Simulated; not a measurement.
Structure relaxation of YAlGe

Computed with DFT PBE, scalar-relativistic, plane waves, PAW.

The start is a database structure of YAlGe, space group Cmcm (No. 63).

The final relaxation ran on this input, with the default PAW datasets:

```yaml
crystal:
  lattice:
    - [2.0252, -5.22, 0.0]
    - [2.0252, 5.22, 0.0]
    - [0.0, 0.0, 5.7646]
  atoms:
    - { symbol: "Y", position: [0.6901, 0.3099, 0.75] }
    - { symbol: "Y", position: [0.3099, 0.6901, 0.25] }
    - { symbol: Al, position: [0.0, 0.0, 0.5] }
    - { symbol: Al, position: [0.0, 0.0, 0.0] }
    - { symbol: Ge, position: [0.3942, 0.6058, 0.75] }
    - { symbol: Ge, position: [0.6058, 0.3942, 0.25] }
basis:
  ecutwfc: 420
kpoints:
  mp_grid: { grid: [10, 10, 8] }
hamiltonian:
  xc: pbe
scf:
  occupations: { method: gaussian, width: 0.1 }
output:
  forces: true
  stress: true
  eigenvalues: true
relax:
  adjacent_minimum: "off"
  f_tol: 0.01
  max_steps: 80
  cell: { stress_tol: 0.05 }
```

Launched as:

```bash
dft run input.yaml --threads 1 --pin off --max-ram 2560MiB --backend cpu --events-out ev --progress --plain --runs-dir out
```

The run took 2.6 min on 1 thread of Arm Neoverse V2 (shared host), peak memory 0.74 GiB.

End of the output:

```
SCF converged after 5 iterations
Free energy (F): -17366.348812 eV
Harris-Foulkes:  -17366.348812 eV  (|F-HF|=5.82e-11)
Internal energy: -17366.341232 eV  (E = F + TS)
E sigma→0 (E₀):  -17366.345022 eV
Entropy (-TS):   -0.007580 eV (-1.263 meV/atom)
Fermi energy:    10.594529 eV
--- Per-component energies (eV) ---
  E_band       = -408.038180
  E_kinetic    = 882.458377
  E_local      = -6162.368498  (includes V_loc(G=0)·N_el)
  E_nonlocal   = 956.060246
  E_hartree    = 2622.281479
  E_xc         = -580.432086
  E_vxc        = -589.695208  (∫ρ·V_xc dr)
  E_paw        = -10624.683464  (= ΣΔE_a)
  E_vpaw       = -739.056491  (= ΣTr[D̂ρ^β])
  E_aug_tail   = 0.000590  (compensation charges beyond the density's cutoff)
  E_ewald      = -4459.657876
  E_smearing   = -0.007580  (= −TS)
  E_closure    =  0.000000  (closes the sum)
  Σ components = -17366.348812   (vs F -17366.348812, Δ=0.00e0)
--- Forces (eV/Å), atoms counted from 1 ---
  atom   1  Y      0.00000000    -0.00329993     0.00000000
  atom   2  Y      0.00000000     0.00329993     0.00000000
  atom   3  Al     0.00000000     0.00000000     0.00000000
  atom   4  Al     0.00000000     0.00000000     0.00000000
  atom   5  Ge     0.00000000     0.00349659     0.00000000
  atom   6  Ge     0.00000000    -0.00349659     0.00000000
  max |Σ_I F_I| component: 4.34e-19 eV/Å
--- Stress (GPa, compression-positive) ---
        0.005389       0.000000       0.000000
        0.000000       0.007190       0.000000
        0.000000       0.000000      -0.020785
  P = ⅓ Tr σ = -0.0027 GPa (-0.027 kbar)
--- Relaxed structure (3 steps of the walk, 3 accepted, 1 SCFs on fresh bases) ---
  F+E_penalty+E_count = -17366.34881152 eV   max|allowed force component| = 3.497e-3 eV/Å   (the final SCF, on the basis selected at the relaxed cell)
  cell:  # Å, volume = 123.0902 Å³
    - [2.034409, -5.229300, 0.0]
    - [2.034409, 5.229300, 0.0]
    - [0.0, 0.0, 5.785110]
  atoms:
    - { symbol: Y, position: [0.689854, 0.310146, 0.750000] }
    - { symbol: Y, position: [0.310146, 0.689854, 0.25] }
    - { symbol: Al, position: [0.000000, 0.000000, 0.5] }
    - { symbol: Al, position: [0.000000, 0.000000, 0.0] }
    - { symbol: Ge, position: [0.394609, 0.605391, 0.750000] }
    - { symbol: Ge, position: [0.605391, 0.394609, 0.25] }
```

Total energies depend on the potentials used, so only differences within one code and one set of settings carry meaning.

The result has space group Cmcm (No. 63). Around Y lie 5 Ge at 2.95–3.09 Å and 4 Al at 3.19 Å (next Al at 3.55 Å); Al is coordinated by 4 Ge at 2.73 Å, 2 Al at 2.89 Å, 4 Y at 3.19 Å and 2 Y at 3.55 Å (next Al at 4.07 Å); Ge is coordinated by 4 Al at 2.73 Å and 5 Y at 2.95–3.09 Å (next Ge at 3.64 Å).

Against the elements it lies at -0.67 eV/atom. Energies over the elements count from the elements' standard structures at the same level, with no empirical corrections.

The k mesh leaves about 4 meV/atom of noise in metals.

Symmetry constrained the relaxation, so the result can be a saddle point.